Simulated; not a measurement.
Theory: DFT PBE, scalar-relativistic, plane waves, PAW.

Structure of BaAl4:

```
CELL_PARAMETERS angstrom
-2.28473 2.28473 5.66490
2.28473 -2.28473 5.66490
2.28473 2.28473 -5.66490
ATOMIC_POSITIONS crystal
Ba 0.00000 0.00000 0.00000
Al 0.25000 0.75000 0.50000
Al 0.75000 0.25000 0.50000
Al 0.38101 0.38101 0.00000
Al 0.61899 0.61899 0.00000
```

Plane waves to 420 eV, a k mesh through Γ of 12×12×12 on the computed 5-atom cell and Gaussian smearing (0.10 eV); no spin polarisation.

Levels along Γ–X–P–N–Γ–M–S | S0–Γ | X–R | G–M, in eV from the Fermi level, sorted by energy at each point. Points in fractions of the primitive reciprocal vectors: Γ (0.000 0.000 0.000), X (0.000 0.000 0.500), P (0.250 0.250 0.250), N (0.000 0.500 0.000), M (0.500 0.500 -0.500), S (0.291 0.709 -0.291), S0 (-0.291 0.291 0.291), R (-0.081 0.081 0.500), G (0.500 0.500 -0.081).
```csv
point,"k (1/Å, with 2π)",band 8,band 9,band 10,band 11,band 12,band 13,band 14
Γ,0.000,-2.21,-2.21,-1.62,-0.46,0.70,0.70,1.07
-,0.139,-2.85,-2.12,-0.84,-0.63,0.19,1.00,1.17
-,0.278,-3.60,-1.96,-0.90,-0.69,0.29,1.51,1.68
-,0.417,-3.69,-1.86,-1.36,-1.12,1.54,1.74,2.09
-,0.556,-3.95,-1.83,-1.71,-1.27,1.01,2.42,2.90
-,0.695,-4.40,-2.12,-1.82,-1.37,1.02,1.76,2.59
-,0.833,-4.82,-2.62,-1.81,-1.42,1.25,1.58,2.36
X,0.972,-4.96,-2.85,-1.81,-1.44,1.07,2.05,2.16
-,1.012,-4.97,-2.83,-1.80,-1.44,0.99,2.15,2.17
-,1.052,-4.99,-2.79,-1.78,-1.45,0.80,2.20,2.38
-,1.091,-5.02,-2.73,-1.76,-1.47,0.59,2.25,2.67
-,1.131,-5.05,-2.67,-1.73,-1.50,0.40,2.32,2.97
-,1.170,-5.08,-2.60,-1.69,-1.53,0.25,2.41,2.93
-,1.210,-5.09,-2.56,-1.65,-1.56,0.15,2.51,2.78
P,1.250,-5.10,-2.54,-1.60,-1.60,0.11,2.64,2.64
-,1.348,-4.64,-2.50,-1.72,-1.58,0.25,2.46,2.62
-,1.446,-4.10,-2.37,-1.95,-1.49,0.54,2.16,2.55
-,1.544,-3.56,-2.17,-2.15,-1.34,0.71,2.08,2.36
-,1.643,-3.20,-2.10,-1.92,-1.12,0.59,2.02,2.43
-,1.741,-3.17,-1.65,-1.61,-0.84,0.37,1.59,1.96
-,1.839,-3.24,-1.42,-0.93,-0.55,0.15,1.19,1.41
N,1.937,-3.27,-1.31,-0.42,-0.40,-0.08,1.01,1.02
-,2.043,-3.14,-1.35,-0.74,-0.45,0.04,1.04,1.32
-,2.149,-2.88,-1.49,-1.17,-0.43,0.00,1.24,1.85
-,2.255,-2.73,-1.70,-1.38,-0.28,-0.11,1.32,2.33
-,2.361,-2.83,-1.90,-1.20,-0.27,-0.02,1.17,1.79
-,2.467,-2.91,-2.07,-0.88,-0.56,0.29,0.87,1.29
-,2.572,-2.59,-2.17,-1.17,-0.54,0.57,0.71,1.10
Γ,2.678,-2.21,-2.21,-1.62,-0.46,0.70,0.70,1.07
-,2.758,-2.20,-2.20,-1.68,-0.36,0.71,0.71,0.98
-,2.837,-2.17,-2.17,-1.80,-0.11,0.74,0.74,0.76
-,2.916,-2.12,-2.12,-1.95,0.24,0.49,0.79,0.79
-,2.995,-2.07,-2.07,-1.75,0.24,0.65,0.85,0.85
-,3.075,-2.02,-2.02,-1.14,0.03,0.90,0.90,1.10
-,3.154,-1.99,-1.99,-0.59,-0.10,0.94,0.94,1.56
M,3.233,-1.97,-1.97,-0.33,-0.14,0.95,0.95,1.71
-,3.315,-1.96,-1.68,-0.32,0.02,0.65,0.97,1.76
-,3.397,-1.93,-1.40,-0.30,0.15,0.46,1.02,1.82
-,3.480,-1.87,-1.15,-0.34,-0.29,1.04,1.07,1.78
-,3.562,-1.79,-0.90,-0.79,-0.32,1.06,1.41,1.75
-,3.644,-1.70,-1.21,-0.72,-0.35,0.80,1.30,1.54
-,3.727,-1.58,-1.58,-0.87,-0.15,0.38,1.20,1.34
S,3.809,-1.91,-1.45,-1.18,-0.06,0.17,0.90,1.53
S0,3.809,-1.91,-1.45,-1.18,-0.06,0.17,0.90,1.53
-,3.923,-2.31,-1.62,-1.24,-0.62,0.57,0.68,1.83
-,4.037,-2.65,-1.93,-1.10,-0.98,0.34,1.16,2.17
-,4.151,-2.90,-1.92,-1.50,-0.65,0.18,1.38,2.65
-,4.266,-3.05,-1.81,-1.54,-0.27,0.00,1.17,2.18
-,4.380,-3.02,-2.03,-1.03,-0.38,0.15,0.87,1.47
-,4.494,-2.67,-2.16,-1.05,-0.61,0.53,0.71,1.14
Γ,4.608,-2.21,-2.21,-1.62,-0.46,0.70,0.70,1.07
X,4.608,-4.96,-2.85,-1.81,-1.44,1.07,2.05,2.16
-,4.631,-4.91,-2.85,-1.80,-1.44,1.07,2.05,2.16
-,4.653,-4.80,-2.85,-1.80,-1.45,1.06,2.06,2.16
-,4.676,-4.67,-2.85,-1.79,-1.46,1.05,2.08,2.15
-,4.698,-4.53,-2.86,-1.78,-1.48,1.03,2.10,2.13
-,4.721,-4.38,-2.86,-1.76,-1.50,1.00,2.12,2.12
-,4.744,-4.22,-2.88,-1.75,-1.51,0.97,2.10,2.14
R,4.766,-4.06,-2.89,-1.72,-1.53,0.94,2.08,2.15
G,4.766,-4.06,-2.89,-1.72,-1.53,0.94,2.08,2.15
-,4.883,-3.16,-3.03,-1.55,-1.51,0.78,1.92,2.00
-,4.999,-3.22,-2.18,-1.29,-1.29,0.65,1.58,1.68
-,5.115,-3.26,-1.14,-0.94,-0.90,0.64,1.14,1.17
-,5.231,-3.06,-0.51,-0.51,-0.16,0.31,0.85,0.93
-,5.348,-2.67,-0.56,-0.32,0.01,0.44,0.68,1.56
-,5.464,-2.22,-1.36,-0.32,0.15,0.57,0.77,1.91
M,5.580,-1.97,-1.97,-0.33,-0.14,0.95,0.95,1.71
```

Spin-orbit coupling is left out, which matters for the bands of heavy elements.

A run of the PBE single point behind this (5 atoms in its input) needed 2.9 min (wall time) on one thread of AMD EPYC 7R43 (Zen 3). Launch command: `dft run input.yaml --threads 1 --pin off --max-ram 2560MiB --backend cpu --events-out ev --progress --plain --runs-dir out`. The host was shared, and the program was a development build.
